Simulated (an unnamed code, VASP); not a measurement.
# SiC (Moissanite 3C) in two plane-wave programs

One calculation is typed for both programs; each brings its own data sets and cutoff. How far apart do they land?

Program: the unnamed code. Level of theory: plane waves, with VASP 6.6.1 beside it; single point at LDA and band structure at LDA. Results are calculated unless marked as measured.

## Step 1: The starting structure

Symmetry: F-43m, No. 216, cubic system. The conventional cell has a = 4.358 Å, b = 4.358 Å, c = 4.358 Å, α = 90.00°, β = 90.00°, γ = 90.00°. Nearest to Si lie 4 C at 1.89 Å. Nearest to C lie 4 Si at 1.89 Å. Farther neighbours are not listed.

## Step 2: VASP: single point, LDA

A single point gives forces, pressure and levels at one fixed geometry, so differences don't come from the geometry; what else differs is listed under the comparison.

Lines of VASP's logs that name or quote its potential files are left out.

INCAR reads:

```
SYSTEM = SiC
PREC = Accurate
ENCUT = 520
EDIFF = 1E-06
NELM = 100
ISMEAR = -1
SIGMA = 0.05
LREAL = .FALSE.
ALGO = Normal
GGA = CA
NBANDS = 10
LORBIT = 11
LWAVE = .FALSE.
LCHARG = .FALSE.
KPAR = 2
ISIF = 2
```

POSCAR reads:

```
SiC
1.0
    0.0000000000      2.1790000000      2.1790000000
    2.1790000000      0.0000000000      2.1790000000
    2.1790000000      2.1790000000      0.0000000000
Si C
1 1
Direct
    0.0000000000      0.0000000000      0.0000000000
    0.2500000000      0.2500000000      0.2500000000
```

KPOINTS reads:

```
Automatic mesh
0
Gamma
10 10 10
0 0 0
```

Potentials, in the order of the species: Si and C (LDA family, release 64).

Run with:

```
mpirun -np 2 vasp_std
```

Numbers of over 12 decimals in the logs are rounded to 6 here.

What it wrote:

```text
[banner, memory and clock lines left out]
running    2 mpi-ranks, on    1 nodes
 distrk:  each k-point on    1 cores,    2 groups
 distr:  one band on    1 cores,    1 groups

 POSCAR found type information on POSCAR SiC
 POSCAR found :  2 types and       2 ions
 LDA part: xc-table for (Slater(with rela. corr.)+CA(PZ))
 , standard interpolation
 POSCAR, INCAR and KPOINTS ok, starting setup
 FFT: planning ... GRIDC
 FFT: planning ... GRID_SOFT
 FFT: planning ... GRID
 WAVECAR not read
 entering main loop
       N       E                     dE             d eps       ncg     rms          rms(c)
DAV:   1     0.895538770962E+00    0.89554E+00   -0.40813E+03  1004   0.678E+02
DAV:   2    -0.180994650167E+02   -0.18995E+02   -0.18115E+02  1234   0.112E+02
DAV:   3    -0.186699900842E+02   -0.57053E+00   -0.56966E+00  1112   0.161E+01
DAV:   4    -0.186723583605E+02   -0.23683E-02   -0.23680E-02  1104   0.131E+00
DAV:   5    -0.186723696470E+02   -0.11286E-04   -0.11286E-04  1090   0.826E-02    0.906E+00
DAV:   6    -0.167280525324E+02    0.19443E+01   -0.75077E+00   980   0.131E+01    0.398E+00
DAV:   7    -0.166587833563E+02    0.69269E-01   -0.36675E-01  1098   0.381E+00    0.179E+00
DAV:   8    -0.166382944065E+02    0.20489E-01   -0.26705E-02   998   0.106E+00    0.177E-01
DAV:   9    -0.166379295924E+02    0.36481E-03   -0.17949E-03  1146   0.246E-01    0.949E-02
DAV:  10    -0.166379445318E+02   -0.14939E-04   -0.11528E-04  1010   0.713E-02    0.315E-02
DAV:  11    -0.166379447564E+02   -0.22461E-06   -0.37999E-06  1076   0.127E-02
   1 F= -.16637945E+02 E0= -.16637945E+02  d E =-.278121E-07
```

From OUTCAR (step 2):

```text
ion  position               nearest neighbor table
   1  0.000  0.000  0.000-   2 1.89   2 1.89   2 1.89   2 1.89
   2  0.250  0.250  0.250-   1 1.89   1 1.89   1 1.89   1 1.89

  LATTYP: Found a face centered cubic cell.
 ALAT       =     4.3580000000

 Subroutine GETGRP returns: Found 24 space group operations
 (whereof 24 operations were pure point group operations)

The static configuration has the point symmetry T_d .

 Found     47 irreducible k-points:

   k-points           NKPTS =     47   k-points in BZ     NKDIM =     47   number of bands    NBANDS=     10

   dimension x,y,z NGX =    24 NGY =   24 NGZ =   24
   dimension x,y,z NGXF=    48 NGYF=   48 NGZF=   48

   ENCUT  =  520.0 eV  38.22 Ry    6.18 a.u.   5.73  5.73  5.73*2*pi/ulx,y,z

   NELECT =       8.0000    total number of electrons

 k-points in reciprocal lattice and weights: Automatic mesh
   0.00000000  0.00000000  0.00000000       0.001
   0.10000000  0.00000000  0.00000000       0.008
   0.20000000  0.00000000  0.00000000       0.008
   0.30000000  0.00000000  0.00000000       0.008
   0.40000000  0.00000000  0.00000000       0.008
   0.50000000  0.00000000  0.00000000       0.004
   0.10000000  0.10000000  0.00000000       0.006
   0.20000000  0.10000000  0.00000000       0.024
   0.30000000  0.10000000  0.00000000       0.024
[...]
-0.30000000  0.40000000  0.20000000       0.024
  -0.30000000  0.50000000  0.20000000       0.012

 average (electrostatic) potential at core
       1 -81.9341       2 -49.0312

 E-fermi :   8.7333

 k-point     1 :       0.0000    0.0000    0.0000
  band No.  band energies     occupation
      1      -7.2541      2.00000
      2       8.0617      2.00000
      3       8.0617      2.00000
      4       8.0617      2.00000
      5      14.3534      0.00000
      6      15.2534      0.00000
      7      15.2534      0.00000
      8      15.2534      0.00000
      9      22.5211      0.00000
    ...

 k-point     2 :       0.1000    0.0000    0.0000
  band No.  band energies     occupation
      1      -7.0581      2.00000
      2       7.0635      2.00000
      3       7.9272      2.00000
      4       7.9272      2.00000
      5      14.5607      0.00000
      6      15.4956      0.00000
      7      15.4956      0.00000
      8      15.5562      0.00000
      9      21.5590      0.00000
    ...

 k-point     3 :       0.2000    0.0000    0.0000
  band No.  band energies     occupation
      1      -6.4782      2.00000
      2       4.9538      2.00000
      3       7.6191      2.00000
      4       7.6191      2.00000
      5      14.2226      0.00000
      6      15.8557      0.00000
      7      15.8557      0.00000
      8      16.7612      0.00000
      9      20.8854      0.00000
    ...

  Total       -0.5195290     -0.5195290     -0.5195290      0.0000000      0.0000000     -0.0000000
  in kB      -40.2270985    -40.2270985    -40.2270985      0.0000000      0.0000000     -0.0000000
  external PRESSURE =     -40.2270985 kB  Pullay stress =       0.0000000 kB

  energy-cutoff  :      520.00
  volume of cell :       20.69
      direct lattice vectors                 reciprocal lattice vectors
     0.000000000  2.179000000  2.179000000    -0.229463056  0.229463056  0.229463056
     2.179000000  0.000000000  2.179000000     0.229463056 -0.229463056  0.229463056
     2.179000000  2.179000000  0.000000000     0.229463056  0.229463056 -0.229463056

 POSITION                                       TOTAL-FORCE (eV/Angst)
 -----------------------------------------------------------------------------------
      0.00000      0.00000      0.00000        -0.000000     -0.000000     -0.000000
      1.08950      1.08950      1.08950         0.000000      0.000000      0.000000
 -----------------------------------------------------------------------------------
    total drift:                                0.000000      0.000000      0.000000

  FREE ENERGIE OF THE ION-ELECTRON SYSTEM (eV)
  ---------------------------------------------------
  free  energy   TOTEN  =       -16.6379447564 eV

  energy  without entropy=      -16.6379447286  energy(sigma->0) =      -16.63794474

 total charge
# of ion       s       p       d       tot
------------------------------------------
    1        0.713   0.983   0.000   1.695
    2        0.828   1.710   0.000   2.538
--------------------------------------------------
tot          1.541   2.693   0.000   4.233

[... 3 further parts left out ...]
```

At this level the cell is under a tension of 4.0 GPa, so at these settings it is away from equilibrium.

## Step 3: unnamed code: single point, LDA

The unnamed code runs on its default PAW (the set named soft_2) files.

The same cell, functional (in two slightly different forms), mesh and smearing now go to the unnamed code, which takes its cutoff from its data sets.

input.yaml reads:

```yaml
crystal:
  lattice:
    - [0.0, 2.179, 2.179]
    - [2.179, 0.0, 2.179]
    - [2.179, 2.179, 0.0]
  atoms:
    - { symbol: Si, position: [0.0, 0.0, 0.0] }
    - { symbol: C, position: [0.25, 0.25, 0.25] }
hamiltonian:
  xc: lda
  pseudopotentials: { kind: paw }
kpoints:
  mp_grid: { grid: [10, 10, 10] }
scf:
  occupations: { method: fermi_dirac, width: 0.05 }
  n_extra_bands: 4
output:
  forces: true
  stress: true
  eigenvalues: true
```

Run with:

```
dft run input.yaml --threads 2 --pin off --max-ram 4608MiB --backend cpu --events-out ev --progress --plain --runs-dir out
```

What it wrote:

```text
scf.n_extra_bands = 4 over 4 filled bands (N_el = 8.0): the run solves 8 bands
Engine: dft, aarch64-unknown-linux-gnu
Pseudopotentials: kind: paw
Pseudopotential: Si, paw, valence charge 4, recommended cutoff 420 eV (normal), Si.paw
Pseudopotential: C, paw, valence charge 4, recommended cutoff 420 eV (normal), C.paw
Functional definition: SPW92
  exchange = slater_x
  correlation = pw_c
Crystal: 2 atoms, lattice volume = 20.692 Å³
Basis set: ecut = 420 eV, 411 PW (Γ)
Bands: 8, of which v1, the nominal top of the filled ones, is band 4 counted from 1 (3 counted from 0)
Symmetry: 24 space group operations
Space group: F-43m (ITA 216), of the structure as read, at distance tolerance 2.7e-5 Å
k-points: 47 of 1000 (time reversal used)
Non-local potential: Si, projectors of the file, l = 0: 2, l = 1: 2, l = 2: 2
Non-local potential: C, projectors of the file, l = 0: 2, l = 1: 2, l = 2: 1
PAW form: soft (Blöchl's): semilocal exchange-correlation on the pseudo side does not see the compensation charge
PAW frozen core: Si, regenerated for the run's functional, and the local potential with it (the file was generated under x = pbe(κ = 0.804, μ = 0.219515), c = pbe(β = 0.066725))
PAW frozen core: C, regenerated for the run's functional, and the local potential with it (the file was generated under x = pbe(κ = 0.804, μ = 0.219515), c = pbe(β = 0.066725))
PAW one-centre angular grid: Si, 110 points (default); XC on 64 Gauss nodes
PAW one-centre angular grid: C, 110 points (default); XC on 64 Gauss nodes
Initial density: superposition of atomic densities (neutral atoms: chi_scale 0, normalization atom), corrected by the library's trained network
Initial wavefunctions: pseudopotential atomic-orbital guess
Functional: x = slater, c = lda
SCF iter   1: F=—  HF=-852.198663 eV  |F-HF|=—  |Δ(HF+E_count)|=         —  Δρ=7.66e-3  dr2=1.27e-2  ethr=1.77e-3  ⟨swp⟩=5.6  Hψ=3098  notcnv=0
preconditioner: auto → none  [insulator: Δε(μ)=1.242 eV  Ē_g=13.884 eV  σ=0.050 eV  W_gap=1.00  n_scr=0 (ndim 8)  ℏωp=23.1 eV  f_vac=0.000  D(μ)=0.00/eV (n_scr^D=0)  ε∞_Penn≈3.8]
SCF iter   2: F=—  HF=-852.195226 eV  |F-HF|=—  |Δ(HF+E_count)|=   3.44e-3  Δρ=3.56e-3  dr2=1.31e-3  ethr=1.58e-4  ⟨swp⟩=2.3  Hψ=970  notcnv=0
SCF iter   3: F=—  HF=-852.194872 eV  |F-HF|=—  |Δ(HF+E_count)|=   3.53e-4  Δρ=1.48e-3  dr2=1.79e-4  ethr=1.63e-5  ⟨swp⟩=2.5  Hψ=540  notcnv=0
SCF iter   4: F=—  HF=-852.194828 eV  |F-HF|=—  |Δ(HF+E_count)|=   4.43e-5  Δρ=2.42e-4  dr2=5.27e-6  ethr=2.24e-6  ⟨swp⟩=1.0  Hψ=376  notcnv=0
SCF iter   5: F=—  HF=-852.194827 eV  |F-HF|=—  |Δ(HF+E_count)|=   7.85e-7  Δρ=1.16e-5  dr2=1.16e-8  ethr=6.58e-8  ⟨swp⟩=1.8  Hψ=489  notcnv=0
SCF iter   6: F=-852.194827 eV  HF=-852.194827 eV  |F-HF|=6.05e-11  |Δ(HF+E_count)|=   5.46e-9  Δρ=1.60e-6  dr2=1.98e-10  ethr=1.45e-10  ⟨swp⟩=1.9  Hψ=1221  notcnv=0
SCF 1 converged in 6 iterations: F = -852.194827 eV  dr2 = 1.98e-10
  greatest PAW one-centre occupation: 0.637 electrons in one spin orbital (limit 2), on the C atom at site 1 (counted from 0), in its partial waves of l = 0
SCF converged after 6 iterations
Free energy (F): -852.194827 eV
Harris-Foulkes:  -852.194827 eV  (|F-HF|=6.05e-11)
Internal energy: -852.194827 eV  (E = F + TS)
E sigma→0 (E₀):  -852.194827 eV
Entropy (-TS):   -0.000000 eV (-0.000 meV/atom)
Fermi energy:    9.921861 eV
--- Per-component energies (eV) ---
  E_band       = 27.043659
  E_kinetic    = 135.699897
  E_local      = -106.257697  (includes V_loc(G=0)·N_el)
  E_nonlocal   = 53.909610
  E_hartree    = 31.770560
  E_xc         = -104.702948
  E_vxc        = -109.364307  (∫ρ·V_xc dr)
  E_paw        = -577.977644  (= ΣΔE_a)
  E_vpaw       = -10.484904  (= ΣTr[D̂ρ^β])
  E_aug_tail   = 0.000012  (compensation charges beyond the density's cutoff)
  E_ewald      = -284.783780
  E_core_change = 0.147163  (= ΣΔE_core)
  E_smearing   = -0.000000  (= −TS)
  E_closure    = 0.000000  (closes the sum)
  Σ components = -852.194827   (vs F -852.194827, Δ=0.00e0)
--- Forces (eV/Å), atoms counted from 1 ---
  atom   1  Si     0.00000000    -0.00000000     0.00000000
  atom   2  C     -0.00000000     0.00000000    -0.00000000
  max |Σ_I F_I| component: 1.11e-16 eV/Å
--- Stress (GPa, compression-positive) ---
       -4.424049       0.000000      -0.000000
       -0.000000      -4.424049       0.000000
       -0.000000       0.000000      -4.424049
  P = ⅓ Tr σ = -4.4240 GPa (-44.240 kbar)
--- Band table (eV; the first three rows and the last of 47) ---
  k-point 0: bands = ["-6.0747", "9.2440", "9.2440", "9.2440", "15.5111", "16.4432", "16.4432", "16.4432"]
  k-point 1: bands = ["-5.8787", "8.2459", "9.1096", "9.1096", "15.7288", "16.6851", "16.6851", "16.7355"]
  k-point 2: bands = ["-5.2987", "6.1356", "8.8015", "8.8015", "15.3977", "17.0450", "17.0450", "17.9332"]
  k-point 46: bands = ["-0.7549", "2.0945", "4.4221", "4.6509", "13.8663", "17.1709", "19.1833", "20.2908"]
```

Wall time 1.1 s (2 threads of Arm Neoverse N1, shared host); peak memory 0.26 GiB.

The run ends at a pressure of -4.42 GPa.

## Step 4: Side by side

Known differences besides the PAW data sets themselves: the two LDA forms differ slightly; the cutoff is 420 eV in the unnamed code and 520 eV in VASP; the unnamed code makes its cores anew for this functional, VASP keeps those of its LDA data sets. Total energies have different zeros and are not compared.

Both answers:

```csv
quantity,unnamed code,VASP,difference
pressure (GPa),-4.42,-4.02,-0.40
gap on the k mesh (eV),1.317,1.304,+0.013
```

The unnamed code's pressure holds a Pulay correction of 0.40 GPa; VASP's holds none.

[end of part 1 of 2]

[Lines on the potential files, build, host, timing and source positions are cut from VASP's logs without a mark.]

[Logs are printed without paths, hosts, clocks, repeated set-up lines and the standing remarks that a program may print on its own settings, such as how far it seeks lower states.]

[Hosts, paths, dates, database ids (printed as entryN), source tags and the programs' standing remarks are cut or masked in the printed files.]
